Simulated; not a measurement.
# NiPt: the effect of functional

The system is NiPt.

```
Pt Ni
1.0
     1.34452    0.77626    4.20126
    -1.34452    0.77626    4.20126
     0.00000   -1.55251    4.20126
Pt Ni
1 1
Direct
  0.50000 0.50000 0.50000
  0.00000 0.00000 0.00000
```

The cell comes from a database or a generator and needn't be the stable form of this composition.

The cell isn't the ideal one: volume scaled by 0.98.

Alike in all runs:

```yaml
Program: an electronic-structure code
Task: single point
Potentials_or_basis: built-in PAW
k_mesh: 11 × 11 × 11
Occupations: fermi-dirac, width 0.05 eV
Spin: collinear spin, ferromagnetic start
Starting_moments: "[0.0, 1.0] μB"
```

```csv
functional,cutoff,pressure (GPa),moment (μB)
LDA,420 eV (not typed: the program's choice for these potentials),-8.9,0.99
PBEsol,420 eV (not typed: the program's choice for these potentials),-2.6,1.02
r2SCAN,500 eV (not typed: the program's choice for these potentials),?,?
```

Problem. What does the run with functional r2SCAN give?

Solution. Pressure 4.1 GPa; moment 1.11 μB.

Caveats: the PAW data sets come from PBE, with cores solved anew for the run's functional, which leaves a small shift of forces and pressure; the magnetic or orbital state may not be the lowest (some runs).

Runs at the PBE level aren't shown here.

Wall times with 2 atoms in the input: PBEsol single point, 16 s; LDA single point, 16 s; r2SCAN single point, 31 s. They ran on one thread of Intel Xeon at 2.3 GHz. The times give a sense of scale, and aren't a controlled comparison. The hosts were shared, and the program was a development build.
